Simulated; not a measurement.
NiI₂ (R-3m); no U.

```
Ni I
1.0
     1.94600    1.12352    6.54467
    -1.94600    1.12352    6.54467
     0.00000   -2.24705    6.54467
Ni I
1 2
Direct
  0.00000 0.00000 0.00000
  0.25000 0.25000 0.25000
  0.75000 0.75000 0.75000
```

The source of the geometry is a structure as deposited in COD (the entry's cell lengths or inner coordinates differ somewhat from later room-temperature determinations); atoms and cell stay fixed.

Functional, mesh and filling: PBE, 10×10×10 k mesh, Fermi–Dirac smearing of 0.1 eV. PAW means the program on its default frozen-core files. Site moments are integrated in spheres about the atoms. Start moments (μB): Ni1 1.5.

The self-consistent cycle went as follows.

```csv
iteration,Harris–Foulkes energy less the last (meV),density residual (eV),M (μB),∫|m| (μB)
1,543.417,2.4e+01,0.2593,0.2613
2,-374.352,3.7e+00,1.0777,1.0842
3,-192.328,3.0e+00,1.0803,1.0934
4,161.629,3.6e-01,1.6313,1.6602
5,35.129,1.3e-01,1.7178,1.7555
6,4.033,5.8e-02,1.8856,1.9496
7,-6.765,1.2e-02,1.8905,1.9556
8,-3.291,3.5e-02,1.8671,1.9317
9,0.499,3.0e-03,1.8696,1.9345
10,0.144,7.5e-04,1.8790,1.9435
11,0.052,2.0e-04,1.8796,1.9443
12,0.007,1.3e-05,1.8796,1.9443
13,0.001,1.3e-06,1.8795,1.9442
14,0.000,5.0e-08,1.8794,1.9441
15,0.000,2.8e-08,1.8795,1.9441
16,0.000,3.3e-08,1.8795,1.9442
```

Site moments (μB): Ni1 1.24, I2 0.21, I3 0.21. Cell moment 1.88 μB.

Spin–orbit coupling is left out although heavy atoms are present. The magnetic state is the one that this cell and start allow. It needn't be the compound's measured order, which may need a larger cell or be absent.

The run behind this (3 atoms in its input) took 29 s of wall time on 2 threads of Arm Neoverse V2, with a peak memory of 0.71 GiB. The command was `dft run input.yaml --threads 2 --pin off --max-ram 6144MiB --backend cpu --events-out ev --progress --plain --runs-dir out`. The host was shared with other jobs. The program was a development build.
